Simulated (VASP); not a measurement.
Runs of VASP 6.6.1 on HfSi2. The structure is orthorhombic, space group Cmcm (No. 63). Conventional cell: a = 3.672 Å, b = 14.570 Å, c = 3.641 Å, α = 90.00°, β = 90.00°, γ = 90.00°. Hf (site symmetry m2m) has 10 Si at 2.67 to 3.02 Å as nearest neighbours. Si (site symmetry m2m) is surrounded by 4 Si at 2.59 Å and 4 Hf at 2.78 to 2.79 Å. Si (site symmetry m2m) is surrounded by 2 Si at 2.50 Å and 4 Hf at 2.67 Å. 

```tsv
task	level	cell	cutoff (eV)	smearing	gap on the mesh (eV)	pressure (GPa)	relaxed volume (Å³/atom)	largest force (eV/Å)
single point	PBE	as given	520	gaussian 0.014 eV	none	1.2	-	(a)
relaxation of cell and atoms	BLYP+D4	relaxed	600	fermi-dirac 0.05 eV	none	0.0	16.47	0.01
relaxation of cell and atoms	BLYP+D3	relaxed	600	fermi-dirac 0.05 eV	none	-0.1	16.37	-
relaxation of cell and atoms	BLYP+D3(BJ)	relaxed	600	fermi-dirac 0.05 eV	none	0.0	(b)	0.01
```

Alike in all rows: potentials or basis VASP PAW PBE potentials, release 64 (Hf_pv, Si); no spin polarisation; k mesh 8 × 8 × 7.

Problem. Fill in the values left out.

Solution. (a) 0.66; (b) 15.94.

Caveats: the PAW data sets were made with another functional, which shifts forces and pressure a little (some runs); pairwise dispersion overbinds metals, which lowers pressure and volume (some runs).

A k mesh can miss the band edges, and the runs leave out spin-orbit coupling on Hf.

A gap of «none» marks a metal or a gap under the smearing width.

Wall-clock times with 6 atoms in the input: PBE single point, 4.5 min; BLYP+D3(BJ) cell relaxation, 16 min; BLYP+D3 cell relaxation, 18 min; BLYP+D4 cell relaxation, 20 min. They ran on one MPI rank of Intel Xeon 6975P-C (Granite Rapids). Launch command: `mpirun -np 1 vasp_std > vasp.out`. The times give a sense of scale, and aren't a controlled comparison. The hosts were shared, so the times are rough.
